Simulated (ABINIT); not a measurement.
WO3:

```
W O
1.0
     3.80620    0.00000    0.00000
     0.00000    3.80620    0.00000
     0.00000    0.00000    3.80620
W O
1 3
Direct
  0.00000 0.00000 0.00000
  0.50000 0.00000 0.00000
  0.00000 0.50000 0.00000
  0.00000 0.00000 0.50000
```

The cell comes from a database or a generator and needn't be the stable form of this composition.

Program: ABINIT 10.8.3 (patched build). Alike in all runs: task band structure; no spin polarisation; cell as given; k mesh 7 × 7 × 7; smearing fermi-dirac 0.05 eV. Hardware: 1 thread of Intel(R) Xeon(R) Platinum 8488C (Sapphire Rapids), with other jobs on the host.

Question: Order these runs on this cell by their wall time, lowest first.
A. level r2SCAN; potentials or basis JTH PAW PBE v2.0; cutoff (eV) 762; fine-grid cutoff 1360.57 eV
B. level LDA; potentials or basis JTH PAW LDA v2.0; cutoff (eV) 626; fine-grid cutoff 1224.51 eV
C. level TB-mBJ; potentials or basis JTH PAW LDA v2.0; cutoff (eV) 762; fine-grid cutoff 1360.57 eV

Answer: B (53 s), A (240 s), C (970 s).

Caveats: the atomic spheres overlap.

Runs at the PBE level aren't shown here.
